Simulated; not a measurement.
## NMR crystallography of Li₈TiO₆: given against relaxed positions

Start: a Materials Project structure (computed, not necessarily an observed phase), taken as it stands.

```cif
data_Li8TiO6
_symmetry_space_group_name_H-M 'P6_3cm'
_symmetry_Int_Tables_number 185
_cell_length_a 5.5148
_cell_length_b 5.5148
_cell_length_c 10.6744
_cell_angle_alpha 90.000
_cell_angle_beta 90.000
_cell_angle_gamma 120.000
loop_
_atom_site_label
_atom_site_type_symbol
_atom_site_symmetry_multiplicity
_atom_site_Wyckoff_symbol
_atom_site_fract_x
_atom_site_fract_y
_atom_site_fract_z
Li1 Li 6 c 0.6861 0.6861 0.2678
Li2 Li 6 c 0.5990 0.5990 0.6283
Li5 Li 4 b 0.6667 0.3333 0.9055
Ti Ti 2 a 0.0000 0.0000 0.4967
O19 O 6 c 0.6843 0.6843 0.4493
O21 O 4 b 0.6667 0.3333 0.7159
O22 O 2 a 0.0000 0.0000 0.6700
```

One atom of each set is listed.

All values are calculated (DFT, PBE, plane waves and PAW, scalar-relativistic, 420 eV cutoff, Γ-centred 5×5×3 k-points, Fermi–Dirac smearing 0.02 eV), not measured.

The largest force at the start is 0.051 eV/Å. Relaxing the ions at fixed cell moves them by 0.010 Å at most (atom 15, Li) and 0.006 Å rms. End positions:

Li1 (0.6864, 0.6864, 0.2680)
Li2 (0.5980, 0.5980, 0.6275)
Li5 (0.6667, 0.3333, 0.9064)
Ti (0.0000, 0.0000, 0.4969)
O19 (0.6846, 0.6846, 0.4496)
O21 (0.6667, 0.3333, 0.7154)
O22 (0.0000, 0.0000, 0.6700)

| site | moved (Å) | first shell before | first shell after | V_zz before (10²¹ V/m²) | η before |
| --- | --- | --- | --- | --- | --- |
| Li1 | 0.002 | 4 O at 1.94–2.02 Å; also 1 Li at 2.17 Å | 4 O at 1.94–2.02 Å; also 1 Li at 2.17 Å | -0.12 | 0.31 |
| Li2 | 0.010 | 4 O at 1.93–2.26 Å; also 3 Li at 2.17–2.51 Å | 4 O at 1.93–2.26 Å; also 3 Li at 2.17–2.51 Å | 0.34 | 0.59 |
| Ti | 0.003 | 4 O at 1.81–1.85 Å | 4 O at 1.81–1.85 Å | 3.40 | 0.00 |
| O19 | 0.003 | 1 Ti at 1.81 Å, 4 Li at 1.94–1.97 Å | 1 Ti at 1.81 Å, 4 Li at 1.94–1.96 Å | 1.16 | 0.47 |
| O21 | 0.005 | 7 Li at 1.93–2.02 Å | 7 Li at 1.93–2.04 Å | 0.21 | 0.00 |
| O22 | 0.000 | 1 Ti at 1.85 Å, 6 Li at 2.02–2.26 Å | 1 Ti at 1.85 Å, 6 Li at 2.02–2.26 Å | 0.33 | 0.00 |

Q: How do the gradients change?

A: 

| site | V_zz after | η after | change of V_zz |
| --- | --- | --- | --- |
| Li1 | -0.12 | 0.30 | 0.00 |
| Li2 | 0.35 | 0.56 | +0.01 |
| Ti | 3.37 | 0.00 | -0.03 |
| O19 | 1.11 | 0.45 | -0.05 |
| O21 | 0.29 | 0.00 | +0.08 |
| O22 | 0.32 | 0.00 | -0.01 |

The largest change of V_zz is on O21, from 0.21 to 0.29. In per cent, |V_zz| changes by -1 on Ti, -4 on O (all sites that start above 0.5). Sites with |V_zz| of 0.02 or less aren't listed.

With these PAW files V_zz is typically within 2 to 3 % of all-electron values, but misses above 10 % occur on Li.

Cost: of two timed runs behind this (inputs of 30 atoms), the shorter needed 36 s of wall time and the longer 67 s, on one thread of Intel Xeon Platinum 8488C (Sapphire Rapids). Launch command: `dft run input.yaml --threads 1 --pin off --max-ram 2560MiB --backend cpu --events-out ev --progress --plain --runs-dir out`. The hosts were shared with other jobs. The program was a development build.
